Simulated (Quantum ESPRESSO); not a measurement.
# CrB2: single point with PBEsol+U

Crystal: CrB2.

```xyz
3
Lattice="2.9700 0.0000 0.0000 -1.4850 2.5721 0.0000 0.0000 0.0000 3.0700" Properties=species:S:1:pos:R:3 pbc="T T T"
Cr    0.0000    0.0000    0.0000
B     1.4850    0.8574    1.5350
B     0.0000    1.7147    1.5350
```

| Item | Value |
| --- | --- |
| Program | Quantum ESPRESSO 7.5 |
| Task | single point |
| Functional | PBEsol |
| Potentials or basis | GBRV 1.5 PBEsol |
| Cutoff | 612 eV |
| Density cutoff | 4898 eV |
| k mesh | 10 × 10 × 9 |
| Occupations | fermi-dirac, width 0.05 eV |
| Spin | collinear spin, ferromagnetic start |
| Starting moments | [3.0, 0.0, 0.0] μB |
| Hubbard terms | Cr d U = 5 eV |

```json
{
  "Pressure": "18.0 GPa",
  "Band gap on the k mesh": "none (metal or under the smearing width)",
  "Net moment": "2.72 μB per cell",
  "Absolute moment": "3.35 μB per cell",
  "Site moments": "Cr +2.76; B -0.10 μB",
  "Valence electrons inside the program's atomic spheres": "Cr 11.83; B 1.35"
}
```

Stress tensor (GPa, compression positive):
```
15.83  0.00  0.00
 0.00 15.83  0.00
 0.00  0.00 22.33
```

Levels at points of the mesh, in eV from the Fermi level:
Spin up:
```
            k point  band 8  band 9  band 10  band 11  band 12  band 13  band 14  band 15
 (0.00, 0.00, 0.00)   -5.08   -2.53    -1.10    -1.10     1.53     1.53     5.36     5.36
(0.00, -0.50, 0.00)   -4.35   -3.76    -2.21    -1.70    -1.45     3.68     5.66     7.14
```
Spin down:
```tsv
k point	band 7	band 8	band 9	band 10	band 11	band 12
(0.00, 0.00, 0.00)	-2.38	-2.38	-0.14	3.23	3.23	5.17
(0.00, -0.50, 0.00)	-3.89	-2.41	-0.64	2.74	3.46	4.48
```

Eigenvalues of the final occupation matrices:
```
   site  spin  trace               eigenvalues
Cr 1 3d     1   3.84  0.55 0.55 0.89 0.89 0.98
Cr 1 3d     2   0.70  0.08 0.14 0.14 0.17 0.17
```

Wall time 26 s on 2 MPI ranks on Arm Neoverse V1, with other jobs on the host, peak memory 0.2 GiB a rank.

Caveat: a cell with one magnetic atom can't hold antiferromagnetic order, which such compounds often take; the U is typed as a test and isn't derived for this compound. The state reached can hang on the start; a lower one may exist.
